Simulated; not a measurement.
MgO: a scan of SCF settings

We look at MgO: an experimental structure (space group Fm-3m), with 2 atoms per cell. Source: COD entry 4001314; the sample's temperature and pressure aren't taken into account, and it need not be the stable phase.

```yaml
crystal:
  lattice:
    - [0.00000, 2.10521, 2.10521]
    - [2.10521, 0.00000, 2.10521]
    - [2.10521, 2.10521, 0.00000]
  atoms:
    - { symbol: Mg, position: [0.00000, 0.00000, 0.00000] }
    - { symbol: O, position: [0.50000, 0.50000, 0.50000] }
```

Site labels below count the atoms in this order, from 1.

Theory: DFT, PBE, PAW, plane waves, scalar-relativistic.

```yaml
Plane-wave_cutoff: 420 eV
k-point_mesh: 8×8×8 (Γ-centred)
Occupations: Fermi–Dirac smearing, 0.03 eV
Valence_electrons: 16
Spin: off
```

The starting density is a sum of atomic densities corrected by a trained network, so it is already close to self-consistency.

Gaps of semilocal functionals run low against measured ones.

Launched as:
```sh
dft run input.yaml --threads 2 --pin off --max-ram 5120MiB --backend cpu --events-out ev --progress --plain --runs-dir out
```

Machine: 2 threads of Arm Neoverse V1 (shared host).

One run per row. The search for lower states is off throughout, and rows that name a mixer don't switch to direct minimisation unless they say so. “A, then B” is a new run with the settings A changed by B. Counts include iterations that the program adds to test a close or to solve more bands, and some failed runs stop two short of their limit.

```csv
settings,iteration limit,outcome,wall time (s),result against the default run
default SCF settings,default,converged in 6 iterations,0.44,reference
"Broyden, β 0.1, history 8, no preconditioner",50,converged in 6 iterations,0.42,the same free energy
"MSR1 mixing, preconditioner Resta",50,converged in 6 iterations,0.44,the same free energy
"Anderson, β 0.5, history 2, no preconditioner",50,converged in 5 iterations,0.44,the same free energy
cutoff 700 eV,default,converged in 6 iterations,0.66,free energy shifted by -3.2 meV/atom
"Fermi–Dirac smearing, width 2.0 eV",50,converged in 6 iterations,0.52,"free energy shifted by -566 meV/atom, zero-width estimate shifted by +444 meV/atom, so these numbers say nothing of the material, pressure 27.3 GPa against 4.9"
"Fermi–Dirac width 0.003 eV, no switch to direct minimisation",50,converged in 6 iterations,0.46,"free energy unchanged, zero-width estimate unchanged"
"Anderson, β 0.02, history 4, no preconditioner",50,converged in 6 iterations,0.43,the same free energy
density-residual threshold 1e-3 eV,default,converged in 6 iterations,0.45,"the same free energy, the program's other tests kept it going past the loose threshold"
"Anderson, β 0.2, history 2, no preconditioner",50,converged in 6 iterations,0.43,the same free energy
"linear mixing, β 0.7, no preconditioner",50,not converged after 50 iterations,1.3,diverges
"linear mixing, β 0.7, no preconditioner, then Kerker preconditioner added",50,converged in 5 iterations,0.4,the same free energy
"linear mixing, β 0.7, no preconditioner, then β lowered to 0.175",50,converged in 13 iterations,0.52,the same free energy
"linear mixing, β 0.7, no preconditioner, then mixing history raised to 8",50,converged in 5 iterations,0.4,the same free energy
```

With the default settings (MSR1 mixing, preconditioner none) the run converges, with a gap of 4.75 eV on the k-mesh. At the default threshold and band count the same state takes 5 iterations at best (“Anderson, β 0.5, history 2, no preconditioner”) and 13 at worst (“linear mixing, β 0.7, no preconditioner, then β lowered to 0.175”). 1 of 14 runs gave no result.
